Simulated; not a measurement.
# Sensitivity of the gradients in CdS with Be replacing Cd to the input

This input was run with an electronic-structure code:

```yaml
crystal:
  lattice:
    - [8.3, 0.0, 0.0]
    - [-4.15, 7.1880108514, 0.0]
    - [0.0, 0.0, 13.474]
  atoms:
    - { symbol: Be, position: [0.1666666666, 0.3333333334, 0.0] }
    - { symbol: Cd, position: [0.1666666666, 0.3333333334, 0.5] }
    - { symbol: Cd, position: [0.1666666666, 0.8333333334, 0.0] }
    - { symbol: Cd, position: [0.1666666666, 0.8333333334, 0.5] }
    - { symbol: Cd, position: [0.6666666666, 0.3333333334, 0.0] }
    - { symbol: Cd, position: [0.6666666666, 0.3333333334, 0.5] }
    - { symbol: Cd, position: [0.6666666666, 0.8333333334, 0.0] }
    - { symbol: Cd, position: [0.6666666666, 0.8333333334, 0.5] }
    - { symbol: Cd, position: [0.3333333334, 0.1666666666, 0.25] }
    - { symbol: Cd, position: [0.3333333334, 0.1666666666, 0.75] }
    - { symbol: Cd, position: [0.3333333334, 0.6666666666, 0.25] }
    - { symbol: Cd, position: [0.3333333334, 0.6666666666, 0.75] }
    - { symbol: Cd, position: [0.8333333334, 0.1666666666, 0.25] }
    - { symbol: Cd, position: [0.8333333334, 0.1666666666, 0.75] }
    - { symbol: Cd, position: [0.8333333334, 0.6666666666, 0.25] }
    - { symbol: Cd, position: [0.8333333334, 0.6666666666, 0.75] }
    - { symbol: S, position: [0.1666666666, 0.3333333334, 0.1875] }
    - { symbol: S, position: [0.1666666666, 0.3333333334, 0.6875] }
    - { symbol: S, position: [0.1666666666, 0.8333333334, 0.1875] }
    - { symbol: S, position: [0.1666666666, 0.8333333334, 0.6875] }
    - { symbol: S, position: [0.6666666666, 0.3333333334, 0.1875] }
    - { symbol: S, position: [0.6666666666, 0.3333333334, 0.6875] }
    - { symbol: S, position: [0.6666666666, 0.8333333334, 0.1875] }
    - { symbol: S, position: [0.6666666666, 0.8333333334, 0.6875] }
    - { symbol: S, position: [0.3333333334, 0.1666666666, 0.4375] }
    - { symbol: S, position: [0.3333333334, 0.1666666666, 0.9375] }
    - { symbol: S, position: [0.3333333334, 0.6666666666, 0.4375] }
    - { symbol: S, position: [0.3333333334, 0.6666666666, 0.9375] }
    - { symbol: S, position: [0.8333333334, 0.1666666666, 0.4375] }
    - { symbol: S, position: [0.8333333334, 0.1666666666, 0.9375] }
    - { symbol: S, position: [0.8333333334, 0.6666666666, 0.4375] }
    - { symbol: S, position: [0.8333333334, 0.6666666666, 0.9375] }
kpoints:
  mp_grid: { grid: [3, 3, 2] }
scf:
  occupations: { method: fermi_dirac, width: 0.01 }
  mixing: { preconditioner: local_kerker }
hamiltonian:
  xc: pbe
  pseudopotentials: { kind: paw }
output:
  forces: true
  stress: true
  populations: true
  efg:
    quadrupole_moments_barn: { Be: 0.05288, S: -0.0694 }
    contact_densities: true
basis:
  ecutrho_ratio: 12
total_charge: -1
```

It converged. Of its output the block on the nuclei alone is shown, without the SCF iterations, energies, forces and stress (one atom of each set, the first 14 sets):

```
--- PAW observables at the nuclei: V_zz in 10²¹ V/m², potentials from the cell's mean, atoms counted from 1 ---
  atom   1  Be V_zz =    -0.012777   η = 0.0000   by run symmetry: allowed   C_q = -0.0163 MHz
            electrostatic potential = -238.856368 V   contact ρ = 238.362331 e/Å³
  atom   2  Cd V_zz =    -0.491677   η = 0.0000   by run symmetry: allowed
            electrostatic potential = -7703.637380 V   contact ρ = 1035906.199230 e/Å³
  atom   3  Cd V_zz =    -0.460479   η = 0.2022   by run symmetry: allowed
            electrostatic potential = -7703.633545 V   contact ρ = 1035906.136166 e/Å³
  atom   4  Cd V_zz =    -0.368748   η = 0.0351   by run symmetry: allowed
            electrostatic potential = -7703.633830 V   contact ρ = 1035906.321035 e/Å³
  atom   9  Cd V_zz =    -0.346853   η = 0.5228   by run symmetry: allowed
            electrostatic potential = -7703.638745 V   contact ρ = 1035906.010771 e/Å³
  atom  10  Cd V_zz =    -0.351355   η = 0.0457   by run symmetry: allowed
            electrostatic potential = -7703.630797 V   contact ρ = 1035906.187428 e/Å³
  atom  15  Cd V_zz =    -0.341863   η = 0.0000   by run symmetry: allowed
            electrostatic potential = -7703.643161 V   contact ρ = 1035906.125573 e/Å³
  atom  16  Cd V_zz =    -0.426293   η = 0.0000   by run symmetry: allowed
            electrostatic potential = -7703.636382 V   contact ρ = 1035906.203546 e/Å³
  atom  17  S  V_zz =    +2.078938   η = 0.0000   by run symmetry: allowed   C_q = -3.4886 MHz
            electrostatic potential = -1633.072922 V   contact ρ = 19767.927476 e/Å³
  atom  18  S  V_zz =    +0.171022   η = 0.0000   by run symmetry: allowed   C_q = -0.2870 MHz
            electrostatic potential = -1633.217331 V   contact ρ = 19767.426092 e/Å³
  atom  19  S  V_zz =    +0.244419   η = 0.3956   by run symmetry: allowed   C_q = -0.4102 MHz
            electrostatic potential = -1633.218328 V   contact ρ = 19767.425712 e/Å³
  atom  20  S  V_zz =    +0.269420   η = 0.0228   by run symmetry: allowed   C_q = -0.4521 MHz
            electrostatic potential = -1633.202545 V   contact ρ = 19767.519011 e/Å³
  atom  25  S  V_zz =    +0.295872   η = 0.0200   by run symmetry: allowed   C_q = -0.4965 MHz
            electrostatic potential = -1633.203542 V   contact ρ = 19767.515666 e/Å³
  atom  26  S  V_zz =    +1.726900   η = 0.1667   by run symmetry: allowed   C_q = -2.8979 MHz
            electrostatic potential = -1633.062236 V   contact ρ = 19767.981403 e/Å³
```

Q: Can these gradients be trusted, and how do they compare with a run on standard settings?

A: Only as results of these settings. Against the standard input the change is `basis.ecutrho_ratio`: not typed → 12; `total_charge`: not typed → -1; `scf.mixing.preconditioner`: not typed → local_kerker. A site carries the number of its first atom; V_zz in 10²¹ V/m².

```
site  atom  V_zz standard  η standard  V_zz here  η here
  Be     1         -0.014        0.00     -0.013    0.00
 Cd3     3          -0.48        0.23      -0.46    0.20
 Cd9     9          -0.31        0.72      -0.35    0.52
Cd15    15          -0.30        0.00      -0.34    0.00
 S17    17           2.06        0.00       2.08    0.00
 S18    18          0.051        0.00       0.17    0.00
 S19    19           0.16        0.61       0.24    0.40
 S20    20           0.17        0.06       0.27    0.02
 S25    25           0.17        0.03       0.30    0.02
 S26    26           1.83        0.09       1.73    0.17
 S31    31           0.10        0.00       0.24    0.00
 S32    32           0.22        0.00       0.33    0.00
```

The largest change of V_zz is on S31, from 0.10 to 0.24. In per cent, |V_zz| changes by +1 on S (all sites that start above 2). Where |V_zz| stays above 0.1, η moves most on S19, from 0.61 to 0.40. The table leaves out 4 of the 16 sites, with |V_zz| up to 0.50; their tensors move by 0.03 at most along any direction. The statements above cover all sites. The changed cell holds a charge of -1 on a uniform background, so it isn't the same centre. It has an odd number of electrons and no spin polarisation, so the extra carrier is shared by both spins and spread out, where a real one carries spin and can localise. The gap no longer holds the Fermi energy in the changed run, so its gradients also hang on the k-mesh and the smearing. SCF iterations: 8 and 8.

On the reference run: The defect repeats with the cell of 32 atoms, so it feels its images: sites between two images don't show the values beside a lone defect, and zeros or small values of η there can come from the images' arrangement. Cd and S carry a gradient in the pure host already, so the values there aren't the defect's effect alone. Without spin–orbit coupling (the program notes it for Cd) the gradients can shift by some per cent, and by up to a factor of two, as the program warns. The neighbours have not yet relaxed around the defect (largest force 1.7 eV/Å), so a real crystal will differ.

Of two timed runs behind this (inputs of 32 atoms), the shorter needed 47 s of wall time and the longer 48 s, on 4 threads of Arm Neoverse V2. Launch command: `dft run input.yaml --threads 4 --pin off --max-ram 8192MiB --backend cpu --events-out ev --progress --plain --runs-dir out`. The machines were shared, so the times are rough. The program was a development build.
